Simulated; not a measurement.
**Al2Se3: from the start to rest**

The start is Al2Se3, a database entry, slightly rescaled. Where does it settle when we relax cell and atoms, and what is it like there?

Program: an electronic-structure code. Level of theory: DFT, r2SCAN, no spin polarisation, plane waves, PAW. These are calculated values, not measurements.

### 1 Geometry

The structure is monoclinic, space group Cc (No. 9). Conventional cell: a = 11.524 Å, b = 6.640 Å, c = 7.222 Å, α = 90.00°, β = 121.10°, γ = 90.00°. Around Se (site symmetry 1) lie 3 Al at 2.32 to 2.34 Å. Se (site symmetry 1) has 2 Al at 2.34 to 2.36 Å as nearest neighbours. Around Se (site symmetry 1) lie 3 Al at 2.32 to 2.36 Å. Al (site symmetry 1) is surrounded by 4 Se at 2.32 to 2.36 Å.

The coordinates stand in the input below.

It starts from an earlier solution of the starting cell (checkpoint.read).

### 2 Relaxing

input.yaml reads:

```yaml
crystal:
  lattice:
    - [5.76184834, 3.31996912, 0.0]
    - [5.76184834, -3.31996912, 0.0]
    - [3.73042188, 0.0, -6.18400239]
  atoms:
    - { symbol: Se, position: [0.75, 0.5834, 0.0] }
    - { symbol: Se, position: [0.5834, 0.75, 0.5] }
    - { symbol: Se, position: [0.0833, 0.9167, 0.0] }
    - { symbol: Se, position: [0.9167, 0.0833, 0.5] }
    - { symbol: Se, position: [0.4166, 0.25, 0.0] }
    - { symbol: Se, position: [0.25, 0.4166, 0.5] }
    - { symbol: Al, position: [0.4583, 0.6249, 0.875] }
    - { symbol: Al, position: [0.6249, 0.4583, 0.375] }
    - { symbol: Al, position: [0.125, 0.2916, 0.875] }
    - { symbol: Al, position: [0.2916, 0.125, 0.375] }
  symmetry: { tolerance: 0.0003 }
kpoints:
  mp_grid: { grid: [4, 4, 3], shift: [0, 0, 0] }
magnetization:
  spin_polarized: false
scf:
  occupations: { method: fermi_dirac, width: 0.1386 }
  lower_state_search: "off"
hamiltonian:
  pseudopotentials: { kind: paw }
  xc: r2scan
basis:
  ecutwfc: 500
  fft_grid_basis: typed
relax:
  max_steps: 40
  cell: { p_target: 0.0 }
output:
  forces: true
  stress: true
  eigenvalues: true
  bader: false
  populations: true
  elf: true
  write_potential: true
  volumetric_format: npy
  dos:
    e_range: [-12, 8]
    de: 0.05
    projected: { site_lists: { Al: [Al], Se: [Se] } }
  write_density: true
checkpoint:
  read: saved_state
```

Launch:

```console
dft run input.yaml --threads 2 --pin off --max-ram 3584MiB --backend cpu --events-out ev --progress --plain --runs-dir out
```

The program printed, cut to the lines that bear on the results:

```text
Warning: RAYON_NUM_THREADS=2 ignored (pool sized by the plan → 2); use --threads N
band count auto-derived: 66 (N_el = 108.0; filled up to band 54; 65 by the electrons, moments and atoms)
[...]
Pseudopotentials: kind: paw
Pseudopotential: Se, paw, valence charge 16, recommended cutoff 500 eV (meta_gga), Se.paw
Pseudopotential: Al, paw, valence charge 3, recommended cutoff 500 eV (meta_gga), Al.paw
Functional definition: r2SCAN
[...]
Crystal: 10 atoms, lattice volume = 236.590 Å³
Basis set: ecut = 500 eV, 5993 PW (Γ), exchange–correlation on 200×200×216 points (64 copies of the dense FFT grid, shifted against one another)
Bands: 66, of which v1, the nominal top of the filled ones, is band 54 counted from 1 (53 counted from 0)
Symmetry: 2 space group operations
Space group: Cc (ITA 9), of the structure as read, at distance tolerance 1.9e-3 Å
k-points: 17 of 48 (time reversal used)
[...]
SCF iter   1: F=-35039.738747 eV  HF=-35039.737548 eV  |F-HF|=1.20e-3  |Δ(HF+E_count)|=         —  Δρ=5.07e-4  dr2=3.91e-4  dr2_τ=5.62e-5  ethr=5.54e-7  ⟨swp⟩=3.1  Hψ=7241  notcnv=0
[...]
relax step   1: F+E_penalty+E_count = -35039.73888487 eV  Δ(F+E_penalty+E_count) = +0.000e0 eV  max|allowed force component| = 1.291e0 eV/Å  Δτ_max = 0.0000 Å  P = +5.665 GPa  Ω = 236.590 Å³  (5 SCF iters, dr2 threshold 1.00e-7 eV, accepted)
[...]
relax step   3: F+E_penalty+E_count = -35040.45794521 eV  Δ(F+E_penalty+E_count) = -3.367e-2 eV  max|allowed force component| = 5.369e-2 eV/Å  Δτ_max = 0.0399 Å  P = -0.039 GPa  Ω = 254.901 Å³  energy of the carried Pulay correction = -6.173e-4 eV  (6 SCF iters, dr2 threshold 1.00e-6 eV, accepted)
[...]
relax step   4: F+E_penalty+E_count = -35040.46104829 eV  Δ(F+E_penalty+E_count) = -3.103e-3 eV  max|allowed force component| = 2.566e-2 eV/Å  Δτ_max = 0.0184 Å  P = -0.005 GPa  Ω = 253.505 Å³  energy of the carried Pulay correction = -5.719e-4 eV  (6 SCF iters, dr2 threshold 1.80e-7 eV, accepted)
[...]
SCF iter   2: F=-35040.461308 eV  HF=-35040.461312 eV  |F-HF|=3.71e-6  |Δ(HF+E_count)|=   3.57e-5  Δρ=1.04e-4  dr2=2.65e-5  dr2_τ=2.12e-7  ethr=6.55e-8  ⟨swp⟩=2.0  Hψ=1599  notcnv=0
```

### 3 The output, continued

Output, continued, cut to the lines that bear on the results:

```text
SCF iter   3: F=-35040.461347 eV  HF=-35040.461347 eV  |F-HF|=1.77e-7  |Δ(HF+E_count)|=   3.51e-5  Δρ=1.46e-5  dr2=6.44e-7  dr2_τ=4.55e-8  ethr=2.46e-8  ⟨swp⟩=2.0  Hψ=1523  notcnv=0
[...]
relax step   5: F+E_penalty+E_count = -35040.46134759 eV  Δ(F+E_penalty+E_count) = -2.993e-4 eV  max|allowed force component| = 7.494e-3 eV/Å  Δτ_max = 0.0036 Å  P = +0.000 GPa  Ω = 253.474 Å³  energy of the carried Pulay correction = -5.708e-4 eV  (5 SCF iters, dr2 threshold 4.12e-8 eV, accepted)
[...]
relax step   6: F+E_penalty+E_count = -35040.46188313 eV  Δ(F+E_penalty+E_count) = -5.355e-4 eV  max|allowed force component| = 7.492e-3 eV/Å  Δτ_max = 0.0000 Å  P = +0.000 GPa  Ω = 253.474 Å³  stress off target by 8.10e-3 GPa  SCF on the basis re-selected at this cell (its energy is not [...]
SCF converged after 6 iterations
Free energy (F): -35040.461883 eV
[...]
    - { symbol: Se, position: [0.9101708837199732, 0.0863717048614904, 0.5107096264853873] }
    - { symbol: Se, position: [0.4268450440418276, 0.24865665470112788, -0.001517450746602939] }
    - { symbol: Se, position: [0.24865665470112772, 0.4268450440418273, 0.4984825492533972] }
    - { symbol: Al, position: [0.44524092582453373, 0.6382615063321853, 0.8709542221247851] }
    - { symbol: Al, position: [0.6382615063321853, 0.4452409258245338, 0.3709542221247852] }
    - { symbol: Al, position: [0.13483964769791862, 0.2663301551183901, 0.8832052606244756] }
    - { symbol: Al, position: [0.2663301551183901, 0.13483964769791856, 0.3832052606244758] }
--- Löwdin populations: 10 sites ---
  site symbol       q [e]
     0     Se     16.2801
     1     Se     16.2801
     2     Se     16.3889
     3     Se     16.3889
     4     Se     16.2797
     5     Se     16.2797
     6     Al      2.4121
     7     Al      2.4121
     8     Al      2.4042
     9     Al      2.4042
  spilling = 0.004353 (of n_electrons = 108.000000)
```

It took 2.9 min on 2 threads of Arm Neoverse V2, shared host; peak memory 1.1 GiB.

The steps of the relaxation:

```tsv
step	energy from step 1 (eV/cell)	largest force component (eV/Å)	pressure (GPa)	volume (Å³)
1	0.0000	1.2906	5.67	236.59
2	-0.6854	0.2742	0.82	250.61
3	-0.7191	0.0537	-0.04	254.90
4	-0.7222	0.0257	0.00	253.51
5	-0.7225	0.0075	0.00	253.47
6	-0.7230	0.0075	0.00	253.47
```

Step 1 is the start. Step 6 repeats the geometry before on a plane-wave basis chosen anew for that cell, so the energy can jump there without any move; the table keeps such jumps.

| input's cell | before | after | change |
| --- | --- | --- | --- |
| a (Å) | 6.650 | 6.811 | +2.4 % |
| b (Å) | 6.650 | 6.811 | +2.4 % |
| c (Å) | 7.222 | 7.394 | +2.4 % |
| α (°) | 63.41 | 63.39 | -0.03° |
| β (°) | 63.41 | 63.39 | -0.03° |
| γ (°) | 59.90 | 59.64 | -0.26° |
| volume (Å³/atom) | 23.66 | 25.35 | +7.1 % |

The largest move, 0.14 Å, apart from the change of the cell, is shared by several atoms, Al10 among them.

### 4 States by energy

States per cell by energy window, from dos.tsv and pdos.tsv (tetrahedra; eV from the Fermi level):

```tsv
from	to	total	Al s	Al p	Se p
-5.5	-5.0	2.42	0.09	0.59	1.67
-5.0	-4.5	3.16	0.06	0.70	2.34
-4.5	-4.0	4.25	0.06	0.75	3.33
-4.0	-3.5	4.29	0.05	0.49	3.62
-3.5	-3.0	3.92	0.05	0.33	3.36
-3.0	-2.5	4.03	0.03	0.25	3.56
-2.5	-2.0	2.09	0.01	0.10	1.92
-2.0	-1.5	1.73	0.01	0.07	1.61
-1.5	-1.0	0.26	0.00	0.01	0.25
-1.0	-0.5	0.00	0.00	0.00	0.00
-0.5	0.0	0.00	0.00	0.00	0.00
0.0	0.5	0.00	0.00	0.00	0.00
0.5	1.0	0.00	0.00	0.00	0.00
1.0	1.5	0.02	0.01	0.00	0.00
1.5	2.0	2.96	0.78	1.03	0.50
2.0	2.5	3.49	1.00	1.06	0.74
2.5	3.0	3.29	0.66	1.24	0.70
```

On the mesh the valence top lies at -1.37 eV and the conduction bottom at 1.16 eV on this scale.

### 5 Charges

By element, from the tables in the log (a charge is positive for electrons lost): Löwdin charges also hold the electrons that the projection spills.

```tsv
element	atoms	Löwdin charge (e)
Se	6	-0.39 to -0.28
Al	4	+0.59 to +0.60
```

Löwdin charges rest on a small set of atomic orbitals that misses 0.4 % of the electrons, so they need not add up to the cell's charge and can differ from Bader's even in sign.

### 6 Maps of the fields

Maps in the plane spanned by a and b at height 0.487 along c (axes of the input's cell), one cell: a runs left to right (21 points from zero), b bottom to top (21 points), 60° apart. Near the nuclei they are pseudo-fields.

Valence density. Ten steps from '0' (0.02 e/Å³) to '9' (42.30 e/Å³), finer at the low end (step k begins (100^(k/10) - 1)/99 of the way up):
```
211000001111000000012
110000001122110000001
000000001234421000000
000000001147852100000
000000000137984210000
000000000114786210000
000000000012354210000
001110000001222210000
001221100000111100000
011354211000011000000
001378621100000000000
001269952110000000000
000137862110000000000
000123442110000110000
000011221100000111110
000001111100000122211
110000110000000123442
211000000000000013785
421100000000000012698
521100000000000001378
421100000000000001134
```

ELF. Ten even steps from '0' (0.01) to '9' (0.88):
```
988742589988762006999
987521389998887200699
776310268987899820047
111100158874379982000
000000037884028996000
011100015887326998200
378764102689867998300
699998621379998888300
699999873248998876200
599988888534887653100
389853589862245421000
168851179994012321000
037884258997114654210
115898778997337998653
522799988886338999876
863489998774227999877
897337988652115888668
899611565421003787425
799920123100001688512
689951145320000489853
888862488764300058998
```

Atoms within 0.2 Å of the plane, in fractions of a and b: Se at (0.59, 0.76), Se at (0.91, 0.09), Se at (0.25, 0.43).

Along short contacts, where the density is least:

```tsv
contact	length (Å)	minimum at (fraction)	density (e/Å³)	ELF
Se3–Al7	2.312	none clear	–	–
```

### 7 What came out

```
                                      quantity                                                                      value
                                         moves                                                                          4
                                 energy gained                                                              72.2 meV/atom
                                  largest move                                                                0.14 Å (Al)
          space group (0.01 Å), before / after                                                                    Cc / Cc
                                          cell  a = 6.811 Å, b = 6.811 Å, c = 7.394 Å, α = 63.39°, β = 63.39°, γ = 59.64°
                                        volume                                                     25.35 Å³/atom (+7.1 %)
                           pressure at the end                                                                   0.00 GPa
formation energy (elements from separate runs)                                                              -1.00 eV/atom
                                    gap (mesh)                                                            2.54 eV, direct
```

The volume grew by 7.1 %, and the largest move of an atom is 0.14 Å apart from the change of the cell; the energy fell by 72.2 meV per atom. It is gapped: 2.54 eV, direct at the points sampled; within 0.7 eV of the edges the states project mainly on Se p (93 %) below and Al p (35 %), Al s (26 %) and Se p (17 %) above. A semilocal functional usually gives too small a gap. Against the elements' reference phases (Se trigonal (grey) selenium, Al fcc; separate runs with the same functional) the formation energy is -1.00 eV per atom, so it holds against falling apart into elements.
